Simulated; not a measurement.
## PbO (Litharge): equation of state with r2SCAN

The system is PbO (Litharge).

```xyz
4
Lattice="3.9900 0.0000 0.0000 0.0000 3.9900 0.0000 0.0000 0.0000 5.0100" Properties=species:S:1:pos:R:3 pbc="T T T"
Pb    1.9950    0.0000    3.8076
Pb    0.0000    1.9950    1.2024
O     1.9950    1.9950    0.0000
O     0.0000    0.0000    0.0000
```

```
Program             : unnamed code
Task                : equation of state
Functional          : r2SCAN
Potentials or basis : all-electron LAPW, scalar-relativistic
Basis error allowed : 0.002 eV/atom
k mesh              : 7 × 7 × 6
Occupations         : fermi-dirac, width 0.05 eV
Spin                : no spin polarisation
```

* Equilibrium volume: 19.86 Å³/atom
* Bulk modulus at fixed shape and positions: 87 GPa
* Pressure derivative of the bulk modulus: 4.5

Energy against volume, from the lowest point:
```csv
volume (Å³/atom),energy (meV/atom)
18.744,18.91
19.142,7.50
19.541,1.38
19.940,0.00
20.339,2.85
20.738,9.51
21.136,19.55
```

All runs of the series together: 7.4 min on 2 threads of AMD EPYC 7R43 64-Core Processor (Zen 3), on a shared host.

Caveat: the cell was scaled at fixed shape and fractional positions, which overstates the stiffness of a crystal with free parameters, most of all of layers and chains. Spin-orbit coupling is left out, which matters for the levels of Pb.
